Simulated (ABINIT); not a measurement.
Crystal: Mg3Sb2.

```xyz
5
Lattice="4.5820 0.0000 0.0000 -2.2910 3.9681 0.0000 0.0000 0.0000 7.2440" Properties=species:S:1:pos:R:3 pbc="T T T"
Sb    2.2910    1.3227    5.5417
Sb    0.0000    2.6454    1.7023
Mg    0.0000    0.0000    0.0000
Mg    2.2910    1.3227    2.6803
Mg    0.0000    2.6454    4.5637
```

Base run:

```yaml
Program: ABINIT 10.8.3 (patched build)
Functional: LDA
Potentials_or_basis: JTH PAW LDA v2.0
Cutoff: 408 eV
k_mesh: 9 × 9 × 5
Occupations: fermi-dirac, width 0.05 eV
Spin: no spin polarisation
```

Its results: band gap on the k mesh 0.21 eV, indirect (least direct gap 1.02 eV); largest force 0.350 eV/Å.

Q: After a change of settings the same cell gave: band gap on the k mesh 0.44 eV, indirect (least direct gap 1.01 eV); largest force 0.332 eV/Å. Which change was it?
A. k mesh from 9 × 9 × 5 to 4 × 4 × 2
B. k mesh from 9 × 9 × 5 to 6 × 6 × 3
C. k mesh from 9 × 9 × 5 to 3 × 3 × 2

A: A.

Caveats: some runs use coarse meshes; spin-orbit coupling is left out, which moves the levels of the heavy elements; an odd mesh through Γ misses points on the zone boundary, where band edges often lie (some runs).

Timing: 4 timed runs behind this (LDA single point; inputs of 5 atoms) took 17 s to 2.4 min of wall time each, on one thread of Arm Neoverse V2. Launch command: `abinit run.abi > log 2>&1`. The hosts were shared, so the times are rough.
